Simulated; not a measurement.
# How much do the gradients of LiHS depend on the method?

Cell: a COD entry, its atoms then relaxed with PBE in this cell.

Space group Pmc2_1 (No. 26); a = 6.1493, b = 3.9379, c = 7.8337 Å.

```
site  Wyckoff  site symmetry       x       y       z
  Li       4c              1  0.2497  0.4988  0.7483
  H5       2a            m..  0.0000  0.9983  0.4348
  H7       2b            m..  0.5000  0.1247  0.9999
  S9       2b            m..  0.5000  0.4685  0.9995
 S11       2a            m..  0.0000  0.0011  0.2619
```

One atom of each set is listed.

First run. The numbers come from a DFT calculation (PBE, plane waves and PAW, scalar-relativistic, 420 eV cutoff, Γ-centred 5×7×4 k-points, Fermi–Dirac smearing 0.02 eV).

| site | V_zz (10²¹ V/m²) | η |
| --- | --- | --- |
| Li | -0.026 | 0.76 |
| H5 | 2.16 | 0.02 |
| H7 | 2.17 | 0.02 |
| S9 | 17.73 | 0.11 |
| S11 | 17.68 | 0.13 |

Second run. The same atoms and settings, except that the functional is r2SCAN and the cutoff is 500 eV.

Problem. Given the first result, estimate the second.

Solution. 

| site | V_zz | η | change of V_zz |
| --- | --- | --- | --- |
| Li | -0.020 | 0.80 | +0.01 |
| H5 | 2.15 | 0.02 | -0.01 |
| H7 | 2.16 | 0.02 | -0.01 |
| S9 | 17.98 | 0.09 | +0.25 |
| S11 | 17.93 | 0.11 | +0.25 |

The largest change of V_zz is on S9, from 17.73 to 17.98. In per cent, |V_zz| changes by -1 on H, +1 on S (all sites that start above 0.5).

For the second run: The largest force is 0.3 eV/Å, so the atoms aren't at the calculated equilibrium and relaxing them would move these values.

Time and hardware: of two timed runs behind this (inputs of 12 atoms), the shorter took 80 s of wall time and the longer 91 s, on one thread of Arm Neoverse N1. Launch command: `dft run input.yaml --threads 1 --pin off --max-ram 2560MiB --backend cpu --events-out ev --progress --plain --runs-dir out`. The hosts were shared, and the program was a development build.
